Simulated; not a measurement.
5 insulators computed with a PAW code: gaps on the r2SCAN cells, dielectric constants (means over directions) by perturbation theory with PBEsol on its own cells. Computed values for non-magnetic cells; some structures come from databases, others from prototypes and may be hypothetical.

| solid | gap, HSE06 (eV) | ε∞ | ε⁰ | principal values of ε⁰ |
| --- | --- | --- | --- | --- |
| BeS (F-43m) | 4.09 | 5.4 | 7.2 | 7/7/7 |
| SiO₂ (anatase sites, I4_1/amd) | 8.38 | 3.3 | 9.2 | 7/10/10 |
| Al₂O₃ (R-3) | 7.88 | 3.2 | 9.5 | 9/10/10 |
| MgS (Fm-3m) | 3.80 | 5.5 | 14.8 | 15/15/15 |
| ZrO₂ (polar orthorhombic HfO2 sites, Pca2_1) | 5.51 | 5.5 | 26.2 | 23/27/29 |

(1) How much of each static constant comes from the ions?

(2) Which offers the best trade of gap against dielectric constant, by the product E_g × ε⁰?

(3) How thick may a film of BeS (F-43m) be for an equivalent oxide thickness of 1.0 nm (3.9 for amorphous SiO₂)?

Answers

(1) ε⁰ − ε∞, and its share of ε⁰: BeS (F-43m) 1.8 (25 %); SiO₂ (anatase sites, I4_1/amd) 5.9 (64 %); Al₂O₃ (R-3) 6.3 (66 %); MgS (Fm-3m) 9.3 (63 %); ZrO₂ (polar orthorhombic HfO2 sites, Pca2_1) 20.7 (79 %).

(2) ZrO₂ (polar orthorhombic HfO2 sites, Pca2_1) 144; SiO₂ (anatase sites, I4_1/amd) 77; Al₂O₃ (R-3) 75; MgS (Fm-3m) 56; BeS (F-43m) 29 (eV). ZrO₂ (polar orthorhombic HfO2 sites, Pca2_1) leads; band offsets, defects and phase stability (only zone-centre modes were computed), which decide a real choice, aren't in these numbers.

(3) t = EOT × ε⁰/3.9 = 1.0 × 7.2/3.9 = 1.8 nm.

The meshes of the hybrids are coarse, so their gaps aren't converged to the digits shown.

For a response run the program warns that the ground state's bands aren't all converged, so ε∞ carries an extra error.

Cost: 27 timed runs behind this took 1 s to 2.2 min of wall time each (median 17 s), on 2 to 4 threads of AMD EPYC 7R13 (Zen 3) or Arm Neoverse V2 (where recorded), plus one NVIDIA H100 GPU for 8 of the runs. Among them: PBE band structure (5 runs), 1 to 8.8 s each on 2 to 4 threads, plus one NVIDIA H100 GPU for one of the runs; HSE06 single point (5 runs), 21 s to 2.2 min each on 2 to 4 threads, plus one NVIDIA H100 GPU for 3 of the runs. Each time covers all that its run computed. Some hosts were shared with other jobs. The program was a development build.
